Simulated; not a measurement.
The system is Al2O3.

```
CELL_PARAMETERS angstrom
3.01748 0.00000 0.00000
-1.50874 2.61322 0.00000
0.00000 0.00000 7.57464
ATOMIC_POSITIONS crystal
Al 0.00000 0.00000 0.72205
Al 0.00000 0.00000 0.27795
O 0.00000 0.00000 0.50000
O 0.66667 0.33333 0.80055
O 0.33333 0.66667 0.19945
```

Measurements of this composition are mostly on another form, of space group No. 167.

Base run:

| Quantity | Value |
| --- | --- |
| Program | unnamed code |
| Functional | PBEsol |
| Potentials or basis | all-electron LAPW, scalar-relativistic |
| Cutoff | 469 eV |
| Density cutoff | 1875 eV |
| Basis error allowed | 0.002 eV/atom |
| k mesh | 10 × 10 × 4 |
| Occupations | fermi-dirac, width 0.05 eV |
| Spin | no spin polarisation |

Its results: band gap on the k mesh 2.24 eV, direct; pressure -3.7 GPa; largest force 0.205 eV/Å.

Q: The run is repeated on the same cell with these changes: functional from PBEsol to r2SCAN. What comes out?

A: Band gap on the k mesh 3.00 eV, direct; pressure -5.4 GPa; largest force 0.410 eV/Å.

r2SCAN gives the wider gap, since meta-GGAs in the generalised Kohn-Sham scheme recover part of the derivative discontinuity.

Not every run made on this cell is shown here.

Wall-clock times with 5 atoms in the input: PBEsol band structure, 30 s; r2SCAN band structure, 33 s. They ran on 4 threads of Intel Xeon at 2.5 GHz (Skylake/Cascade Lake). This isn't a like-for-like benchmark. The hosts were shared, so the times are rough. The program was a development build.
